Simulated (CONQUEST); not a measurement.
Crystal: Ge.

```
Ge
1.0
     4.00068    0.00000    0.00000
     0.00000    4.00068    0.00000
     0.00000    0.00000    5.65782
Ge
4
Direct
  0.00000 0.50000 0.25000
  0.50000 0.00000 0.75000
  0.00000 0.00000 0.50000
  0.50000 0.50000 0.00000
```

Base run:

```yaml
Program: CONQUEST 1.3
Functional: PBE
Potentials_or_basis: PseudoDojo NC PBE, DZP, grid cutoff 120 Ha
k_mesh: 7 × 7 × 5
Occupations: fermi-dirac, width 0.05 eV
Spin: no spin polarisation
```

Its results: band gap on the k mesh none (metal or under the smearing width); pressure 4.2 GPa.

Problem. The run is repeated on the same cell with these changes: potentials or basis from PseudoDojo NC PBE, DZP, grid cutoff 120 Ha to PseudoDojo NC PBE, SZP, grid cutoff 120 Ha. What comes out?

Solution. Band gap on the k mesh 0.33 eV; pressure 8.2 GPa.

Caveats: the basis of atomic orbitals isn't converged, which shifts pressures, moduli and gaps; the run breaks the cell's symmetry a little; the box holds several primitive cells, so bands are folded and the points are those of the box's own zone (some runs); the atomic basis is small (some runs); an odd mesh through Γ misses points on the zone boundary, where band edges often lie (some runs).

Timing: of two timed runs behind this (PBE single point), the shorter needed 29 s of wall time and the longer 39 s, on one thread of AMD EPYC 9R45 (Zen 5) or Intel Xeon Platinum 8559C (Emerald Rapids). Launch command: `Conquest`. The hosts were shared with other jobs, which can slow a run.
